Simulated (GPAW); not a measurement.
# LaS (Fm-3m) in GPAW: notebook

Aim: see how the results for LaS move with the level of theory and the settings. Levels: PBE, LDA. Tasks: single point, relaxation of cell and atoms.

All numbers are computed with GPAW 26.7.0; they aren't measurements. Logs are shortened: lines on timing, memory, paths and dates and some standing lists are left out, and cuts for length are marked. The log counts tension as positive stress, the text compression.

### Step 1. Starting point

The structure is cubic, space group Fm-3m (No. 225). Conventional cell: a = 5.854 Å, b = 5.854 Å, c = 5.854 Å, α = 90.00°, β = 90.00°, γ = 90.00°. La (site symmetry m-3m) has 6 S at 2.93 Å as nearest neighbours. S (site symmetry m-3m) is surrounded by 6 La at 2.93 Å.

### Step 2. Single point, PBE

Contents of run.py:

```python
from ase.dft.bandgap import bandgap
from ase.io import read, write
from ase.units import GPa
from gpaw import GPAW, PW

atoms = read('POSCAR')

calc = GPAW(mode=PW(800),
            xc='PBE',
            kpts={'size': (8, 8, 8), 'gamma': True},
            occupations={'name': 'methfessel-paxton', 'order': 0, 'width': 0.011},
            nbands=21,
            convergence={'density': 1e-05, 'energy': 1e-05},
            maxiter=150,
            txt='gpaw.txt')
atoms.calc = calc
energy = atoms.get_potential_energy()
forces = atoms.get_forces()
stress = atoms.get_stress()
calc.write('gs.gpw')
write('result.traj', atoms)
print(f'Energy: {energy:.6f} eV')
print('Forces (eV/A):')
print(forces.round(4))
print('Stress (GPa):', (stress / GPa).round(3))
print('Fermi level:', round(calc.get_fermi_level(), 4), 'eV')
print(f'Gap: {bandgap(calc)[0]:.4f} eV, direct: {bandgap(calc, direct=True)[0]:.4f} eV')
```

Contents of POSCAR:

```
LaS
1.0
    0.0000000000      2.9270000000      2.9270000000
    2.9270000000      0.0000000000      2.9270000000
    2.9270000000      2.9270000000      0.0000000000
La S
1 1
Direct
    0.0000000000      0.0000000000      0.0000000000
    0.5000000000      0.5000000000      0.5000000000
```

Potentials or basis: GPAW PAW data sets (gpaw-data 1.2.1), pw.

Run with:

```
$ OMP_NUM_THREADS=1 python run.py
```

gpaw.txt:

```text
__  _  _
 | _ |_)|_||  |
 |__||  | ||/\| - 26.7.0

Input parameters:
  mode=PW(ecut=800.0),
  convergence={'density': 1e-05, 'energy': 1e-05},
  kpts=MonkhorstPack(size=(8, 8, 8), gamma=True),
  maxiter=150,
  nbands=21,
  occupations=Occupations(name='methfessel-paxton', order=0, width=0.011),
  xc=XC(name='PBE')

Diagonalizing LCAO Hamiltonian
Converting LCAO to pw mode

                S

       La

Atoms  # Å, Bohr magnetons
|   | symbol |        x |        y |        z |    initial magnetic moments |
|---|--------|----------|----------|----------|-----------------------------|
| 0 |     La | 0.000000 | 0.000000 | 0.000000 | ( 0.0000,  0.0000,  0.0000) |
| 1 |      S | 2.927000 | 2.927000 | 2.927000 | ( 0.0000,  0.0000,  0.0000) |

Unit cell  # Å
| periodic |        x |        y |        z |  lengths |    angles |
|----------|----------|----------|----------|----------|-----------|
|      yes | 0.000000 | 2.927000 | 2.927000 | 4.139403 | 60.000000 |
|      yes | 2.927000 | 0.000000 | 2.927000 | 4.139403 | 60.000000 |
|      yes | 2.927000 | 2.927000 | 0.000000 | 4.139403 | 60.000000 |

Number of symmetries: 48
Symmetry operations  # r_c * U_cc + t_c -> r_c
|    | kind |            matrix            |
|----|------|------------------------------|
|  0 |  σ   |  1, 0, 0,  1, 0,-1,  1,-1, 0 |
|  1 |  C2  |  1, 0, 0,  1,-1, 0,  1, 0,-1 |
|  2 |  E   |  1, 0, 0,  0, 1, 0,  0, 0, 1 |
|  3 |  σ   |  1, 0, 0,  0, 0, 1,  0, 1, 0 |
|  4 |  C4  |  1, 0,-1,  1, 0, 0,  1,-1, 0 |
|  5 |  S6  |  1, 0,-1,  1,-1, 0,  1, 0, 0 |
|  6 |  σ   |  1, 0,-1,  0, 1,-1,  0, 0,-1 |
|  7 |  C3  |  1, 0,-1,  0, 0,-1,  0, 1,-1 |
|  8 |  S6  |  1,-1, 0,  1, 0, 0,  1, 0,-1 |
|  9 |  C4  |  1,-1, 0,  1, 0,-1,  1, 0, 0 |
| 10 |  C3  |  1,-1, 0,  0,-1, 1,  0,-1, 0 |
| 11 |  σ   |  1,-1, 0,  0,-1, 0,  0,-1, 1 |
| 12 |  σ   |  0, 1, 0,  1, 0, 0,  0, 0, 1 |
| 13 |  C4  |  0, 1, 0,  0, 1,-1, -1, 1, 0 |
| 14 |  C3  |  0, 1, 0,  0, 0, 1,  1, 0, 0 |
| 15 |  S6  |  0, 1, 0, -1, 1, 0,  0, 1,-1 |
| 16 |  C2  |  0, 1,-1,  1, 0,-1,  0, 0,-1 |
| 17 |  σ   |  0, 1,-1,  0, 1, 0, -1, 1, 0 |
| 18 |  S4  |  0, 1,-1,  0, 0,-1,  1, 0,-1 |
| 19 |  C4  |  0, 1,-1, -1, 1, 0,  0, 1, 0 |
| 20 |  C3  |  0, 0, 1,  1, 0, 0,  0, 1, 0 |
| 21 |  σ   |  0, 0, 1,  0, 1, 0,  1, 0, 0 |
| 22 |  S6  |  0, 0, 1,  0,-1, 1, -1, 0, 1 |
| 23 |  C4  |  0, 0, 1, -1, 0, 1,  0,-1, 1 |
| 24 |  S4  |  0, 0,-1,  1, 0,-1,  0, 1,-1 |
| 25 |  C3  |  0, 0,-1,  0, 1,-1,  1, 0,-1 |
| 26 |  C2  |  0, 0,-1,  0,-1, 0, -1, 0, 0 |
| 27 |  S6  |  0, 0,-1, -1, 0, 0,  0,-1, 0 |
| 28 |  S4  |  0,-1, 1,  1,-1, 0,  0,-1, 0 |
| 29 |  C4  |  0,-1, 1,  0, 0, 1, -1, 0, 1 |
| 30 |  C2  |  0,-1, 1,  0,-1, 0,  1,-1, 0 |
| 31 |  σ   |  0,-1, 1, -1, 0, 1,  0, 0, 1 |
| 32 |  C3  |  0,-1, 0,  1,-1, 0,  0,-1, 1 |
| 33 |  S6  |  0,-1, 0,  0, 0,-1, -1, 0, 0 |
| 34 |  S4  |  0,-1, 0,  0,-1, 1,  1,-1, 0 |
| 35 |  C2  |  0,-1, 0, -1, 0, 0,  0, 0,-1 |
| 36 |  C2  | -1, 1, 0,  0, 1, 0,  0, 1,-1 |
| 37 |  S6  | -1, 1, 0,  0, 1,-1,  0, 1, 0 |
| 38 |  S4  | -1, 1, 0, -1, 0, 1, -1, 0, 0 |
| 39 |  C3  | -1, 1, 0, -1, 0, 0, -1, 0, 1 |
| 40 |  S6  | -1, 0, 1,  0, 0, 1,  0,-1, 1 |
| 41 |  C2  | -1, 0, 1,  0,-1, 1,  0, 0, 1 |
| 42 |  C3  | -1, 0, 1, -1, 1, 0, -1, 0, 0 |
| 43 |  S4  | -1, 0, 1, -1, 0, 0, -1, 1, 0 |
| 44 |  C2  | -1, 0, 0,  0, 0,-1,  0,-1, 0 |
| 45 |  i   | -1, 0, 0,  0,-1, 0,  0, 0,-1 |
| 46 |  σ   | -1, 0, 0, -1, 1, 0, -1, 0, 1 |
| 47 |  C2  | -1, 0, 0, -1, 0, 1, -1, 1, 0 |

BZ-sampling:
  Number of BZ points: 512
  Number of IBZ points: 29

  Monkhorst-Pack size: [8, 8, 8]
  Monkhorst-Pack shift: [0.0625, 0.0625, 0.0625]

K-points  # in reciprocal-cell coordinates
|     |                                coordinates |     weight |
|-----|--------------------------------------------|------------|
|   0 | (  0.00000000,   0.00000000,   0.00000000) | 0.00195312 |
|   1 | (  0.12500000,   0.12500000,   0.00000000) | 0.01171875 |
|   2 | (  0.12500000,   0.12500000,   0.12500000) | 0.01562500 |
|   3 | (  0.25000000,   0.12500000,   0.12500000) | 0.02343750 |
|   4 | (  0.25000000,   0.25000000,   0.00000000) | 0.01171875 |
|   5 | (  0.25000000,   0.25000000,   0.12500000) | 0.04687500 |
|   6 | (  0.25000000,   0.25000000,   0.25000000) | 0.01562500 |
|   7 | (  0.37500000,   0.25000000,  -0.37500000) | 0.04687500 |
|   8 | (  0.37500000,   0.25000000,   0.12500000) | 0.04687500 |
|   9 | (  0.37500000,   0.25000000,   0.25000000) | 0.04687500 |
| ... |                                            |            |
|  28 | (  0.50000000,   0.50000000,   0.50000000) | 0.00781250 |

Plane wave coefficients: 2637
Cutoff: 800.0 eV

Spin-components: 1 (collinear spins)
Bands:           21
Projectors:      13
Spin-degeneracy: 2
Datatype:        complex128

Parallelization:
  kpt:    1
  domain: 1
  band:   1

Density:
  Valence electrons: 17.0
  Components: 1
  Grid points: [28 28 28]
  Charge: 0.0  # |e|

Potential:
  Grid points: [28 28 28]

species:
  La:
    name:    Lanthanum
    Z:       57.0
    valence: 11
    core:    46
    charge:  0.0  # [|e|]
    compensation charges:
      type: gauss
      rc: 0.35  # [Å]
      lmax: 2
    cutoffs:
      filter: 1.17  # [Å]
      core: 2.19  # [Å]
    projectors
    | kind |    occ | energy [eV] | rcut [Å] |
    |------|--------|-------------|----------|
    |   5s |  2.000 |     -38.923 |    1.164 |
    |   6s |  2.000 |      -3.679 |    1.164 |
    |   5p |  6.000 |     -22.400 |    1.164 |
    |   6p |  0.000 |      -1.352 |    1.164 |
    |   5d |  1.000 |      -3.090 |    1.164 |
    |   4f |  0.000 |      -4.340 |    1.164 |
    |    d |        |      24.122 |    1.164 |
    |    f |        |      22.872 |    1.164 |

    Using partial waves for La as LCAO basis

  S:
    name:    Sulfur
    Z:       16.0
    valence: 6
    core:    10
    charge:  0.0  # [|e|]
    compensation charges:
      type: gauss
      rc: 0.24  # [Å]
      lmax: 2
    cutoffs:
      filter: 1.77  # [Å]
      core: 1.66  # [Å]
    projectors
    | kind |    occ | energy [eV] | rcut [Å] |
    |------|--------|-------------|----------|
    |   3s |  2.000 |     -17.254 |    0.974 |
    |   3p |  4.000 |      -7.008 |    0.979 |
    |    s |        |       9.957 |    0.974 |
    |    p |        |      20.203 |    0.979 |
    |    d |        |       0.000 |    0.900 |

    Using partial waves for S as LCAO basis

Reference energy: -241970.742619  # eV

eigensolver:
  PPCG
  Converge bands: occupied
  niter=2

density mixing:
  MSR1-Mixer
  Pratt-step length: 0.05
  Maximum mixing coefficient: 0.75
  Old densities: 10
  SVD Regularization: 0.005
  Good broyden scale: 1.0
  Trust region scale: 1.0
  Backstep threshold: 4.0
  History deletion threshold: 6.0
  Fourier metric: weight=20.0, sigma=0.015

occupation numbers:
  Methfessel-Paxton:
    width: 0.0110  # eV
    order: 0

poisson solver:
  ecut: 6400.0  # eV

xc functional:
  name: PBE with 2 nearest neighbor stencil

convergence criteria:
- Maximum integral of absolute [dens]ity change: 1e-05 electrons / valence electron
- Maximum [total energy] change in last 3 cyles: 1e-05 eV / valence electron
- Maximum integral of absolute [eigenst]ate change: 4e-08 eV^2 / valence electron
maximum number of iterations: 150

SCF iterations
|iter     | |      energy | eigst |  dens |
|---------|-|-------------|-------|-------|
|iter:   1| |  -13.279966 | -0.24 |       |
|iter:   2| |  -13.245601 | -2.33 | -1.24 |
|iter:   3| |  -13.153526 | -1.47 | -1.28 |
|iter:   4| |  -13.157292 | -3.16 | -1.83 |
|iter:   5| |  -13.158202 | -3.29 | -2.16 |
|iter:   6| |  -13.158241 | -5.06 | -3.18 |
|iter:   7| |  -13.158250c| -6.09 | -3.59 |
|iter:   8| |  -13.158250c| -7.85c| -4.56 |
|iter:   9| |  -13.158250c| -8.06c| -5.13c|

Converged in 9 steps
Energy contributions relative to reference atoms: (reference = -241970.742619)

Energy contributions:
  Kinetic:          21.139844
  Coulomb:         -18.568617
  Zero:             -0.456426
  External:          0.000000
  Xc:              -15.272922
  Entropy:          -0.000261
  Spinorbit:         0.000000
  ----------------------------
  Free energy:     -13.158381
  Extrapolated:    -13.158250

dipole moment: (-37.369652, -37.369652, -37.369652)  # |e|*Ang

Fermi level: 10.543
Eigenvalues  # (at kpt = [0.000, 0.000, 0.000])
| band index |      eig [eV] | occ [0-2] |
|------------|---------------|-----------|
|          0 |       -22.577 |     2.000 |
|          1 |        -6.085 |     2.000 |
|          2 |        -6.085 |     2.000 |
|          3 |        -6.085 |     2.000 |
|          4 |        -3.424 |     2.000 |
|          5 |         7.239 |     2.000 |
[... 8 lines left out ...]
|         14 |        12.032 |     0.000 |
|         15 |        12.574 |     0.000 |
|        ... |               |           |
|         20 |        12.998 |     0.000 |

No gap
No difference between direct/indirect transitions

Forces  # eV/Ang
|       x |        y |        z |
|---------|----------|----------|
| 0.00000 | -0.00000 | -0.00000 |  # La   0
| 0.00000 | -0.00000 | -0.00000 |  # S    1

Stress tensor  # eV/Ang^3
|         x |         y |         z |
|-----------|-----------|-----------|
| -0.008457 |  0.000000 |  0.000000 |
|  0.000000 | -0.008457 |  0.000000 |
|  0.000000 |  0.000000 | -0.008457 |

# Writing to gs.gpw (mode='')
```

Run time: 32 s. Hardware: 1 thread of Arm Neoverse V1, shared host; peak memory 0.21 GiB.

What came out:

| Property | Result |
| --- | --- |
| Free energy | -13.1584 eV |
| Pressure | 1.4 GPa |
| Band gap on the k mesh | none (metal or under the smearing width) |

Caveat: one-centre terms of the f shell are cut off.

(Continued in part 2 of 2.)
